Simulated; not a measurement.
AlH3O3, one structure, two calculations

Cell: a Materials Project structure (computed, not necessarily an observed phase), ions relaxed with PBE at fixed cell.

Space group Pnma (No. 62); a = 5.0192, b = 7.0484, c = 5.0339 Å.

```
site  Wyckoff  site symmetry       x       y       z
  Al       4a             -1  0.0000  0.5000  0.0000
  H5       4c            .m.  0.2786  0.2500  0.2833
  H9       4b             -1  0.0000  0.0000  0.5000
 H13       4c            .m.  0.3484  0.2500  0.8527
 O17       4c            .m.  0.4512  0.2500  0.3765
 O21       8d              1  0.3383  0.0734  0.8484
```

One atom of each set is listed.

First run. Computed with an electronic-structure code: DFT, PBE, plane waves and PAW, scalar-relativistic, 420 eV cutoff, Γ-centred 5×4×5 k-points, Fermi–Dirac smearing 0.02 eV.

```csv
site,V_zz (10²¹ V/m²),η
Al,1.37,0.36
H5,3.41,0.09
H9,0.19,0.58
H13,-0.056,0.93
O17,9.99,0.84
O21,2.28,0.50
```

Second run. The same atoms and settings, except that the functional is r2SCAN and the cutoff is 500 eV.

Task: What does the second run give?

Result: 

```json
{"site": "Al", "V_zz": "1.35", "η": "0.36", "change of V_zz": "-0.02"}
{"site": "H5", "V_zz": "3.32", "η": "0.10", "change of V_zz": "-0.09"}
{"site": "H9", "V_zz": "-0.14", "η": "0.46", "change of V_zz": "–"}
{"site": "H13", "V_zz": "-0.12", "η": "0.97", "change of V_zz": "–"}
{"site": "O17", "V_zz": "10.45", "η": "0.79", "change of V_zz": "+0.46"}
{"site": "O21", "V_zz": "2.51", "η": "0.34", "change of V_zz": "+0.23"}
```

The largest change of V_zz along a kept axis is on O17, from 9.99 to 10.45. In per cent, |V_zz| changes by -2 on Al, -3 on H, +5 to +10 on O (all sites that start above 0.5). Where |V_zz| stays above 0.1 and the axes keep their order, η moves most on O21, from 0.50 to 0.34. On H9, H13 the largest principal value lies along another axis in the second run, so the two V_zz can't be compared directly.

For the second run: At this cell the r2SCAN pressure is -6 GPa, so with r2SCAN the cell would shrink if it were relaxed. The entry's cell may itself be off. The largest force is 0.4 eV/Å, so the atoms aren't at the calculated equilibrium and relaxing them would move these values. With these PAW files V_zz is typically within 2 to 3 % of all-electron values, but misses above 10 % occur on Al.

Time and hardware: of two timed runs behind this (inputs of 28 atoms), the shorter took 48 s of wall time and the longer 68 s, on one thread of Arm Neoverse V2. Launch command: `dft run input.yaml --threads 1 --pin off --max-ram 2560MiB --backend cpu --events-out ev --progress --plain --runs-dir out`. The hosts were shared, and the program was a development build.
